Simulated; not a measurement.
# SrCl2: the effect of functional

Crystal: SrCl2.

```
Sr Cl
1.0
     0.00000    3.44120    3.44120
     3.44120    0.00000    3.44120
     3.44120    3.44120    0.00000
Sr Cl
1 2
Direct
  0.00000 0.00000 0.00000
  0.75000 0.75000 0.75000
  0.25000 0.25000 0.25000
```

The cell isn't the ideal one: volume scaled by 0.96.

Alike in all runs:

* Program: an electronic-structure code
* Task: single point
* Potentials or basis: all-electron LAPW, scalar-relativistic
* Basis error allowed: 0.002 eV/atom
* k mesh: 7 × 7 × 7
* Occupations: fermi-dirac, width 0.05 eV
* Spin: no spin polarisation

```tsv
functional	cutoff	gap on the mesh (eV)	pressure (GPa)
LDA	147 eV (chosen from the basis error)	5.07	-1.5
PBEsol	147 eV (chosen from the basis error)	?	?
r2SCAN	148 eV (chosen from the basis error)	6.07	2.0
```

Q: What does the run with functional PBEsol give?

A: gap on the mesh 5.33 eV; pressure 0.4 GPa.

Caveats: an odd mesh through Γ misses points on the zone boundary, where band edges often lie.

Timing: 3 timed runs behind this (inputs of 3 atoms) took 2.8 to 3.8 s of wall time each, on 2 threads of Intel Xeon Platinum 8259CL (Skylake/Cascade Lake). The hosts were shared, and the program was a development build.
